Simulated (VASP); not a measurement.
# Al2O3 (P1) in VASP: single point with PBE

Aim: the single point of Al2O3 with PBE.

Everything below comes from runs of VASP 6.6.1. Logs are shortened: lines on timing, memory, paths and dates and some standing lists are left out, and cuts for length are marked.

### 1 The crystal as given

The typed cell holds 10 atoms: a = 2.789 Å, b = 3.401 Å, c = 7.076 Å, α = 90.00°, β = 90.00°, γ = 90.00°.

### 2 Single point, PBE

Input file INCAR:

```
SYSTEM = Al2O3
PREC = Accurate ; ENCUT = 520
EDIFF = 1E-6 ; ISMEAR = 0
SIGMA = 0.1 ; LREAL = .FALSE.
LASPH = .TRUE. ; NELM = 100
ALGO = Fast ; ISIF = 2
LWAVE = .FALSE. ; LCHARG = .FALSE.
GGA = PE ; NBANDS = 35
```

Input file KPOINTS:

```
Automatic mesh
0
G
  6 6 4
  0 0 0
```

Input file POSCAR:

```
Al2O3
1.0
    2.7895000000      0.0000000000      0.0000000000
    0.0000000000      3.4009000000      0.0000000000
    0.0000000000      0.0000000000      7.0762000000
Al O
4 6
Direct
    0.5145000000      0.7909000000      0.9348000000
    0.9693000000      0.7198000000      0.2862000000
    0.0218000000      0.5515000000      0.5380000000
    0.5227000000      0.4066000000      0.1274000000
    0.5344000000      0.7993000000      0.4099000000
    0.3911000000      0.7244000000      0.0700000000
    0.5175000000      0.2209000000      0.6013000000
    0.0121000000      0.7582000000      0.7507000000
    0.4402000000      0.2133000000      0.9215000000
    0.0078000000      0.1718000000      0.2485000000
```

Potentials or basis: VASP PAW PBE potentials, release 64 (Al, O).

The run is started by

```console
cat potpaw_PBE.64/Al/POTCAR potpaw_PBE.64/O/POTCAR > POTCAR
mpirun -np 1 vasp_std > vasp.out
```

OUTCAR:

```text
SYSTEM = Al2O3
   PREC = Accurate
   ENCUT = 520
   EDIFF = 1E-6
   ISMEAR = 0
   LREAL = .FALSE.
   LASPH = .TRUE.
   NELM = 100
   ISIF = 2
   GGA = PE

 ion  position               nearest neighbor table
   1  0.514  0.791  0.935-   6 1.04   9 1.45   4 1.89   8 1.91   8 1.92   9 1.98   4 2.50   6 2.64
                             2 2.80   2 2.92   3 3.23   3 3.25   4 3.35
   2  0.969  0.720  0.286-   5 1.52  10 1.56   5 1.82   3 1.88  10 1.89   6 1.93   4 1.99   4 2.19
                             6 2.22   1 2.80   4 2.88   1 2.92   4 3.02   3 3.24   3 3.35
   3  0.022  0.551  0.538-   8 1.66   7 1.84   5 1.84   7 1.86   2 1.88   5 1.89  10 2.42   1 3.23
                             2 3.24   1 3.25   4 3.26   4 3.26   2 3.35
   4  0.523  0.407  0.127-   6 1.21   9 1.61  10 1.79  10 1.85   1 1.89   2 1.99   2 2.19   6 2.38
                             5 2.40   1 2.50   2 2.88   2 3.02   3 3.26   3 3.26   1 3.35
   5  0.534  0.799  0.410-   2 1.52   2 1.82   3 1.84   3 1.89   4 2.40
   6  0.391  0.724  0.070-   1 1.04   4 1.21   2 1.93   2 2.22   4 2.38   1 2.64
   7  0.517  0.221  0.601-   3 1.84   3 1.86
   8  0.012  0.758  0.751-   3 1.66   1 1.91   1 1.92
   9  0.440  0.213  0.922-   1 1.45   4 1.61   1 1.98
  10  0.008  0.172  0.248-   2 1.56   4 1.79   4 1.85   2 1.89   3 2.42

 -----------------------------------------------------------------------------
|                                                                             |
|           W    W    AA    RRRRR   N    N  II  N    N   GGGG   !!!           |
|           W    W   A  A   R    R  NN   N  II  NN   N  G    G  !!!           |
|           W    W  A    A  R    R  N N  N  II  N N  N  G       !!!           |
|           W WW W  AAAAAA  RRRRR   N  N N  II  N  N N  G  GGG   !            |
|           WW  WW  A    A  R   R   N   NN  II  N   NN  G    G                |
|           W    W  A    A  R    R  N    N  II  N    N   GGGG   !!!           |
|                                                                             |
|     The distance between some ions is very small. Please check the          |
|     nearest-neighbor list in the OUTCAR file.                               |
|     I HOPE YOU KNOW WHAT YOU ARE DOING!                                     |
|                                                                             |
 -----------------------------------------------------------------------------

  LATTYP: Found a simple orthorhombic cell.
 ALAT       =     2.7895000000
 B/A-ratio  =     1.2191790643
 C/A-ratio  =     2.5367270120

  Lattice vectors:

 A1 = (   2.7895000000,   0.0000000000,   0.0000000000)
 A2 = (   0.0000000000,   3.4009000000,   0.0000000000)
 A3 = (   0.0000000000,   0.0000000000,   7.0762000000)

Analysis of symmetry for initial positions (statically):
=====================================================================
 Subroutine PRICEL returns:
 Original cell was already a primitive cell.

 Routine SETGRP: Setting up the symmetry group for a
 simple orthorhombic supercell.

 Subroutine GETGRP returns: Found  1 space group operations
 (whereof  1 operations were pure point group operations)
 out of a pool of  8 trial point group operations.

The static configuration has the point symmetry C_1 .

Analysis of symmetry for dynamics (positions and initial velocities):
=====================================================================
 Subroutine PRICEL returns:
 Original cell was already a primitive cell.

 Routine SETGRP: Setting up the symmetry group for a
 simple orthorhombic supercell.

 Subroutine GETGRP returns: Found  1 space group operations
 (whereof  1 operations were pure point group operations)
 out of a pool of  8 trial point group operations.

The dynamic configuration has the point symmetry C_1 .

 Subroutine INISYM returns: Found  1 space group operations
 (whereof  1 operations are pure point group operations),
 and found     1 'primitive' translations

----------------------------------------------------------------------------------------

                                     Primitive cell

  volume of cell :      67.1306

  direct lattice vectors                    reciprocal lattice vectors
     2.789500000  0.000000000  0.000000000     0.358487184  0.000000000  0.000000000
     0.000000000  3.400900000  0.000000000     0.000000000  0.294039813  0.000000000
[... 35 lines left out ...]
 Grid dimensions read from file:
 generate k-points for:    6    6    4

 Generating k-lattice:

  Cartesian coordinates                     Fractional coordinates (reciprocal lattice)
     0.059747864  0.000000000  0.000000000     0.166666667  0.000000000  0.000000000
     0.000000000  0.049006635  0.000000000     0.000000000  0.166666667  0.000000000
     0.000000000  0.000000000  0.035329697     0.000000000  0.000000000  0.250000000

  Length of vectors
     0.059747864  0.049006635  0.035329697

  Shift w.r.t. Gamma in fractional coordinates (k-lattice)
     0.000000000  0.000000000  0.000000000

 Subroutine IBZKPT returns following result:
 ===========================================

 Found     76 irreducible k-points:

 Following reciprocal coordinates:
            Coordinates               Weight
  0.000000  0.000000  0.000000      1.000000
  0.166667  0.000000  0.000000      2.000000
  0.333333  0.000000  0.000000      2.000000
  0.500000  0.000000  0.000000      1.000000
  0.000000  0.166667  0.000000      2.000000
  0.166667  0.166667  0.000000      2.000000
[... 16 lines left out ...]
  0.166667  0.000000 -0.250000      2.000000
  0.333333  0.000000  0.250000      2.000000
 [... further k-points ...]
   k-points           NKPTS =     76   k-points in BZ     NKDIM =     76   number of bands    NBANDS=     35
   number of dos      NEDOS =    301   number of ions     NIONS =     10
   total plane-waves  NPLWV =  36288
   dimension x,y,z NGX =    24 NGY =   28 NGZ =   54
   dimension x,y,z NGXF=    48 NGYF=   56 NGZF=  108
   ions per type =               4   6
   NGX,Y,Z   is equivalent  to a cutoff of  14.30, 13.69, 12.69 a.u.
   NGXF,Y,Z  is equivalent  to a cutoff of  28.61, 27.37, 25.37 a.u.
 SYSTEM =  Al2O3
   PREC   = accura    normal or accurate (medium, high low for compatibility)
   ISTART =      0    job   : 0-new  1-cont  2-samecut
   ICHARG =      2    charge: 1-file 2-atom 10-const
   ISPIN  =      1    spin polarized calculation?
   LNONCOLLINEAR =      F non collinear calculations
   LSORBIT =      F    spin-orbit coupling
   LASPH  =      T    aspherical Exc in radial PAW
   ENCUT  =  520.0 eV  38.22 Ry    6.18 a.u.   5.19  6.32 13.16*2*pi/ulx,y,z
   NELM   =    100;   NELMIN=  2; NELMDL= -5     # of ELM steps
   EDIFF  = 0.1E-05   stopping-criterion for ELM
   LREAL  =      F    real-space projection
   EDIFFG = 0.1E-04   stopping-criterion for IOM
   NSW    =      0    number of steps for IOM
   IBRION =     -1    ionic relax: 0-MD 1-quasi-New 2-CG
   NFREE  =      0    steps in history (QN), initial steepest desc. (CG)
   ISIF   =      2    stress and relaxation
   ISYM   =      2    0-nonsym 1-usesym 2-fastsym
   POTIM  = 0.5000    time-step for ionic-motion
   TEBEG  =    0.0;   TEEND  =   0.0 temperature during run
   PSTRESS=    0.0 pullay stress
   NELECT =      48.0000    total number of electrons
   NUPDOWN=      -1.0000    fix difference up-down
   EMIN   =  10.00;   EMAX   =-10.00  energy-range for DOS
   EFERMI =   0.00;   METHOD = LEGACY
   ISMEAR =     0;   SIGMA  =   0.10  broadening in eV -4-tet -1-fermi 0-gaus
   EFERMI_NEDOS =   21; number of points for ismear=-14 and -15
   IALGO  =     68    algorithm
   IMIX   =      4    mixing-type and parameters
     AMIX     =   0.40;   BMIX     =  1.00
     AMIX_MAG =   1.60;   BMIX_MAG =  1.00
  volume/ion in A,a.u.               =       6.71        45.30
  Fermi-wavevector in a.u.,A,eV,Ry     =   1.463913  2.766394 29.157829  2.143040
  Thomas-Fermi vector in A             =   2.579951
   LORBIT       =      0    0 simple, 1 ext, 2 COOP (PROOUT), +10 PAW based schemes
   GGA     = PE    functional components
   LHFCALC =     F    Hartree Fock is set to
   AEXX    =    0.0000 exact exchange contribution
   IVDW    =     0    specifies the selected vdW correction
   LEPSILON=     F    determine dielectric tensor
   LRPA    =     F    only Hartree local field effects (RPA)
 non-spin polarized calculation
 RMM-DIIS sequential band-by-band and
 Gauss-broadening in eV      SIGMA  =   0.10
  energy-cutoff  :      520.00
  volume of cell :       67.13
 maximum number of plane-waves:      1824
 NGX is ok and might be reduce to    24
   NGX = 11   NGY = 13   NGZ = 27

 number of electron      48.0000004 magnetization

 Free energy of the ion-electron system (eV)
  ---------------------------------------------------
  ext. energy  EPLUGINS =         0.00000000
  ---------------------------------------------------
  free energy    TOTEN  =       -15.27241243 eV

  energy without entropy =      -15.26030091  energy(sigma->0) =      -15.26635667

 E-fermi :  12.2759     XC(G=0): -12.8284

 val. band max:       12.2727594842   @ k =   0.3333   0.5000   0.5000
 cond. band min:      12.2867529588   @ k =   0.1667   0.5000  -0.2500
 fundamental gap:      0.0139934746
 Fermi energy:        12.2759214887

 k-point     1 :       0.0000    0.0000    0.0000
  band No.  band energies     occupation
      1     -14.8004      2.00000
      2     -12.5940      2.00000
      3     -11.1522      2.00000
      4      -8.0562      2.00000
      5      -6.1827      2.00000
      6      -4.3296      2.00000
[... 901 lines left out ...]
     34      23.5504      0.00000
     35      24.1539      0.00000

 [... further k-points ...]
[... 5 lines left out ...]
  --------------------------------------------------------------------------------------
  -------------------------------------------------------------------------------------
  Total       53.9404593    129.4021401    162.1556362    -10.8187190    -42.7392930    -26.0441310
  in kB     1287.3744795   3088.3869885   3870.1010406   -258.2058613  -1020.0409074   -621.5844282
  external PRESSURE =    2748.6208362 kB  Pullay stress =       0.0000000 kB

 VOLUME and BASIS-vectors are now :
 -----------------------------------------------------------------------------
  energy-cutoff  :      520.00
  volume of cell :       67.13
      direct lattice vectors                 reciprocal lattice vectors
     2.789500000  0.000000000  0.000000000     0.358487184  0.000000000  0.000000000
     0.000000000  3.400900000  0.000000000     0.000000000  0.294039813  0.000000000
     0.000000000  0.000000000  7.076200000     0.000000000  0.000000000  0.141318787

 POSITION                                       TOTAL-FORCE (eV/Angst)
 -----------------------------------------------------------------------------------
      1.43520      2.68977      6.61483        32.537980     13.333336   -102.961551
      2.70386      2.44797      2.02521         8.557017      2.171848     -7.371518
      0.06081      1.87560      3.80700         0.851923     -6.807556     15.494884
      1.45807      1.38281      0.90151        10.646233    -50.788927     14.232705
      1.49071      2.71834      2.90053        -7.167865     -1.874609      2.496860
      1.09097      2.46361      0.49533       -46.227311     18.005643     79.922034
      1.44357      0.75126      4.25492         0.018557      3.255815     -2.589287
      0.03375      2.57856      5.31210        -0.533309     -0.233965      4.189325
      1.22794      0.72541      6.52072         0.380869     13.378067     -1.867291
      0.02176      0.58427      1.75844         0.935906      9.560348     -1.546161
 -----------------------------------------------------------------------------------
    total drift:                                0.000430     -0.000141      0.002971

  FREE ENERGIE OF THE ION-ELECTRON SYSTEM (eV)
  ---------------------------------------------------
  free  energy   TOTEN  =       -15.2724124252 eV

  energy  without entropy=      -15.2603009115  energy(sigma->0) =      -15.26635667
```

Run time: 3 min. Hardware: 1 thread of AMD EPYC 9R14 (Zen 4), shared host; peak memory 0.23 GiB.

Results:

```yaml
Free_energy: -15.2724 eV
Pressure: 274.9 GPa
Largest_force: 108.801 eV/Å
Band_gap_on_the_k_mesh: none (metal or under the smearing width)
```

Forces in eV/Å, atoms in the order of the input:
```
Al    32.538   13.333 -102.962
Al     8.557    2.172   -7.372
Al     0.852   -6.808   15.495
Al    10.646  -50.789   14.233
O     -7.168   -1.875    2.497
O    -46.227   18.006   79.922
O      0.019    3.256   -2.589
O     -0.533   -0.234    4.189
O      0.381   13.378   -1.867
O      0.936    9.560   -1.546
```

Caveat: the k mesh is coarse (spacing up to 0.38 Å⁻¹), so the values aren't converged; the pressure on the cell as given is tens of GPa; forces of over 1 eV/Å show positions far from the minimum, so gaps and moduli don't describe the material at rest.
